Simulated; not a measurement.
## Local coordination and C_Q of ²H

Computed with an electronic-structure code: DFT, PBE, plane waves and PAW, scalar-relativistic, 420 eV cutoff. Q = 2.858 mb (Pyykkö 2018), I = 1. The cells come from the COD and the Materials Project (computed, not necessarily observed phases), with the atoms as given or relaxed (PBE, cell held). Calculated pressures reach 4 GPa in size and forces 0.4 eV/Å in them. Spin–orbit coupling is left out. At most two sites a crystal are listed; metals, magnetic cells and gradients under 0.03 × 10²¹ V/m² (0.12 where the gap is under 1 eV) that symmetry doesn't force to zero are left out, and those under about 0.1 are uncertain even in sign.

```tsv
crystal	space group	first shell of H	C_Q (MHz)	η
Na2P3HO9	P-1	1 O at 1.10 Å; also 1 O at 1.32 Å	0.073	0.27
NaBH4	Pnma	1 B at 1.23 Å	0.117	0.13
NaBH4	Pnma	1 B at 1.22 Å	0.124	0.08
NaB3H8	Pmmn	1 B at 1.21 Å	0.130	0.04
NaB3H8	Pmmn	1 B at 1.21 Å	0.135	0.02
H7ClO3	Cc	1 O at 1.02 Å; also 1 O at 1.61 Å	0.156	0.14
H7ClO3	Cc	1 O at 1.02 Å; also 1 Cl at 1.95 Å	0.163	0.15
MgH2Se2O6	P2_1/c	1 O at 1.02 Å; also 1 O at 1.65 Å	0.168	0.15
BHO2	P2_1/c	1 O at 1.00 Å; also 1 O at 1.60 Å	0.180	0.16
BHO2	P2_1/c	1 O at 1.00 Å; also 1 O at 1.64 Å	0.184	0.16
CaMg2H24Cl6O12	R-3	1 O at 0.99 Å; also 1 Cl at 2.23 Å	0.240	0.14
CaMg2H24Cl6O12	R-3	1 O at 0.98 Å	0.270	0.12
AlHSO5	C2/c	1 O at 0.98 Å; also 2 O at 2.34 Å	0.272	0.11
```

Timing: 8 timed runs behind this (inputs of 16 to 48 atoms) took 22 s to 2 min of wall time each (median 43 s), on 1 to 4 threads of Arm Neoverse V2. Launch command of the longest: `dft run input.yaml --threads 4 --pin off --max-ram 8192MiB --backend cpu --events-out ev --progress --plain --runs-dir out`. The hosts were shared, and the program was a development build.
